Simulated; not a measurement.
In2Se3: the effect of target pressure

Crystal: In2Se3.

```xyz
5
Lattice="3.9754 0.0000 0.0000 1.9861 3.4440 0.0000 0.0164 0.0283 9.8641" Properties=species:S:1:pos:R:3 pbc="T T T"
In    3.9765    2.2985    1.8705
In    2.0014    1.1738    7.9936
Se    3.9893    2.3226    6.6715
Se    1.9886    1.1498    3.1926
Se    0.0000    0.0000    0.0000
```

The cell comes from a database or a generator and needn't be the stable form of this composition.

Alike in all runs:

| Property | Result |
| --- | --- |
| Program | unnamed code |
| Task | relaxation of cell and atoms |
| Functional | PBEsol |
| Potentials or basis | built-in PAW |
| Cutoff | 420 eV (not typed: the program's choice for these potentials) |
| k mesh | 8 × 8 × 3 |
| Occupations | fermi-dirac, width 0.05 eV |
| Spin | no spin polarisation |

Each run relaxes the cell or the atoms first.

Q: One run gave: relaxed volume 19.71 Å³/atom. Which target pressure did it use?
A. 2 GPa
B. 0 GPa
C. 30 GPa
D. 5 GPa
E. 20 GPa

A: E.

| target pressure | relaxed volume (Å³/atom) |
| --- | --- |
| 0 GPa | 25.62 |
| 2 GPa | 24.11 |
| 5 GPa | 22.85 |
| 10 GPa | 21.50 |
| 20 GPa | 19.71 |
| 30 GPa | 18.44 |

Caveats: the plane-wave basis is chosen anew once the cell has moved, so the energies of steps on either side of that aren't comparable; the PAW data sets come from PBE, with cores solved anew for the run's functional, which leaves a small shift of forces and pressure; the volume moved by over 15 % (some runs).

Time and hardware: 6 timed runs behind this (PBEsol cell relaxation; inputs of 5 atoms) needed 2.6 to 3.2 min of wall time each (median 2.9 min), on 2 threads of Arm Neoverse V1. Launch command: `dft run input.yaml --threads 2 --pin off --max-ram 5632MiB --backend cpu --events-out ev --progress --plain --runs-dir out`. The hosts were shared with other jobs. The program was a development build.
